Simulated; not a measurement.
# Ti2AlC: the cost of one run

Method: DFT PBE, scalar-relativistic, plane waves, PAW.

### 1 Starting point

Symmetry: P6_3/mmc, No. 194, hexagonal system. Conventional cell: a = 3.057 Å, b = 3.057 Å, c = 13.686 Å, α = 90.00°, β = 90.00°, γ = 120.00°. Ti (site symmetry 3m) is surrounded by 3 C at 2.11 Å. Around Al (site symmetry -6m2) lie 6 Ti at 2.88 Å and 6 Al at 3.06 Å. C (site symmetry -3m) is surrounded by 6 Ti at 2.11 Å.

As a file:

```cif
data_structure
_symmetry_space_group_name_H-M 'P 1'
_symmetry_Int_Tables_number 1
_cell_length_a 3.0574
_cell_length_b 3.0574
_cell_length_c 13.6860
_cell_angle_alpha 90.000
_cell_angle_beta 90.000
_cell_angle_gamma 120.000
_cell_volume 110.80
loop_
_atom_site_label
_atom_site_type_symbol
_atom_site_fract_x
_atom_site_fract_y
_atom_site_fract_z
_atom_site_occupancy
Ti1 Ti 0.33333 0.66667 0.08401 1
Ti2 Ti 0.66667 0.33333 0.58401 1
Ti3 Ti 0.66667 0.33333 0.91599 1
Ti4 Ti 0.33333 0.66667 0.41599 1
Al1 Al 0.33333 0.66667 0.75000 1
Al2 Al 0.66667 0.33333 0.25000 1
C1 C 0.00000 0.00000 0.00000 1
C2 C 0.00000 0.00000 0.50000 1
```

The structure comes from the Materials Project (structure only).

### 2 The base run

input.yaml

```yaml
crystal:
  lattice:
    - [3.0574483753, 0.0, 0.0]
    - [-1.5287241876, 2.6478279638, 0.0]
    - [0.0, 0.0, 13.68598019]
  atoms:
    - { symbol: Ti, position: [0.33333333, 0.66666667, 0.08401311] }
    - { symbol: Ti, position: [0.66666667, 0.33333333, 0.58401311] }
    - { symbol: Ti, position: [0.66666667, 0.33333333, 0.91598689] }
    - { symbol: Ti, position: [0.33333333, 0.66666667, 0.41598689] }
    - { symbol: Al, position: [0.33333333, 0.66666667, 0.75] }
    - { symbol: Al, position: [0.66666667, 0.33333333, 0.25] }
    - { symbol: C, position: [0.0, 0.0, 0.0] }
    - { symbol: C, position: [0.0, 0.0, 0.5] }
basis:
  ecutwfc: 500
  fft_grid_basis: typed
kpoints:
  mp_grid: { grid: [12, 12, 4] }
hamiltonian:
  xc: pbe
scf:
  occupations: { method: gaussian, width: 0.05 }
output:
  forces: true
  stress: true
  eigenvalues: true
  bader: true
  write_density: true
  volumetric_format: npy
  elf: true
```

Command:

```console
$ dft run input.yaml --threads 2 --pin off --max-ram 4096MiB --backend cpu --events-out ev --progress --plain --runs-dir out
```

What time and memory should one allow on 2 threads of Intel Xeon 6975P-C (Granite Rapids), shared host?

About 28 s, with a peak of 0.62 GiB.
